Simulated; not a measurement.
Starting structure of a cell relaxation (symmetry kept):

```
Y In
1.0
     4.60000    0.00000    0.00000
     0.00000    4.60000    0.00000
     0.00000    0.00000    4.60000
Y In
1 3
Direct
  0.00000 0.00000 0.00000
  0.00000 0.50000 0.50000
  0.50000 0.00000 0.50000
  0.50000 0.50000 0.00000
```

Level of theory: DFT r2SCAN, scalar-relativistic, plane waves, PAW.

Settings: cutoff 500 eV, Γ-centred mesh 10×10×10 on the computed 4-atom cell, Gaussian smearing of 0.10 eV; no spin polarisation.

What does it relax to?

The volume rises by 0.22 Å³/atom to 24.56 Å³/atom, and the energy falls by 0.4 meV/atom. Final structure:
```cif
data_structure
_symmetry_space_group_name_H-M 'P 1'
_symmetry_Int_Tables_number 1
_cell_length_a 4.6139
_cell_length_b 4.6139
_cell_length_c 4.6139
_cell_angle_alpha 90.000
_cell_angle_beta 90.000
_cell_angle_gamma 90.000
_cell_volume 98.22
loop_
_atom_site_label
_atom_site_type_symbol
_atom_site_fract_x
_atom_site_fract_y
_atom_site_fract_z
_atom_site_occupancy
Y1 Y 0.00000 0.00000 0.00000 1
In1 In 0.00000 0.50000 0.50000 1
In2 In 0.50000 0.00000 0.50000 1
In3 In 0.50000 0.50000 0.00000 1
```

Cost: 1 run of about 1.1 core-minutes, on AMD EPYC 7R43 (Zen 3) (shared hosts).